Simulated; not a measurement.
## Mo2N (I4_1/amd), zone-centre modes

Computed with an electronic-structure code, DFT PBE, scalar-relativistic, plane waves, PAW. The runs took a 420 eV cutoff, a Γ-centred 16×16×16 mesh and Gaussian smearing (0.15 eV). No spin polarisation.

Reference structure (relaxed at this level; it needn't be the usual structure):

```
CELL_PARAMETERS angstrom
-2.12672 2.12672 4.01470
2.12672 -2.12672 4.01470
2.12672 2.12672 -4.01470
ATOMIC_POSITIONS crystal
Mo 0.26068 0.26068 0.00000
Mo 0.01068 0.51068 0.50000
Mo 0.48932 0.98932 0.50000
Mo 0.73932 0.73932 0.00000
N 0.00000 0.00000 0.00000
N 0.75000 0.25000 0.50000
```

Harmonic modes by finite displacements of 0.02 Å, without the LO–TO term.

Q: At this geometry, is the structure stable against these modes?

A: No: 1 mode is unstable, the strongest at 70i cm⁻¹.

Q: List the wavenumbers in cm⁻¹.

A: 70i, 0, 0, 0, 104, 104, 164, 164, 174, 174, 207, 214, 370, 370, 390, 390, 576, 612.

Cost: 1 run of about 17 core-minutes, on AMD EPYC 7B13 (Zen 3) (shared hosts).